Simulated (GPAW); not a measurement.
ZnCdSe2 in GPAW: convergence with basis set

The system is ZnCdSe2.

```
Cd Se Zn
1.0
     4.15045    0.00000    0.00000
     0.00000    4.15045    0.00000
     0.00000    0.00000    5.96197
Cd Se Zn
1 2 1
Direct
  0.00000 0.00000 0.00000
  0.50000 0.00000 0.27392
  0.00000 0.50000 0.72608
  0.50000 0.50000 0.50000
```

The cell comes from a database or a generator and needn't be the stable form of this composition.

- Program: GPAW 26.7.0
- Task: convergence study
- Functional: PBE
- Potentials or basis: GPAW PAW data sets (gpaw-data 1.2.1)
- Basis: lcao:sz(dzp)
- Grid spacing: 0.16 Å
- k mesh: 4 × 4 × 3
- Occupations: fermi-dirac, width 0.05 eV
- Spin: no spin polarisation

These are the settings of the first run; the series varies basis set, with any setting tied to it.

Hardware: 1 thread of AMD EPYC 9R45 96-Core Processor (Zen 5) (shared host).

Problem. The values tried are lcao:sz(dzp), lcao:szp(dzp), lcao:dz(dzp), lcao:dzp, fd, pw, loosest first. From which on does the gap on the mesh stay within 0.01 eV of the tightest run that finished?

Solution. From fd on.

```csv
basis set,"energy less the tightest run, at zero smearing (meV/atom)",largest force (eV/Å),gap on the mesh (eV),SCF cycles,CPU time (s),peak memory (GiB)
lcao:sz(dzp),630.71,0.163,0.779,8,30,0.26
lcao:szp(dzp),438.03,0.066,0.779,9,59,0.28
lcao:dz(dzp),385.46,0.016,0.811,9,48,0.28
lcao:dzp,274.87,0.004,0.805,9,78,0.32
fd,-2.32,0.065,0.779,14,57,0.41
pw,0.00,0.049,0.779,10,12,0.19
```

Not settled before the last step: the energy (to 1 meV/atom), the largest force (to 0.005 eV/Å). The tightest run that finished is the yardstick and may itself not be fully converged.

Caveat, for the tightest run too: the k mesh is coarse.
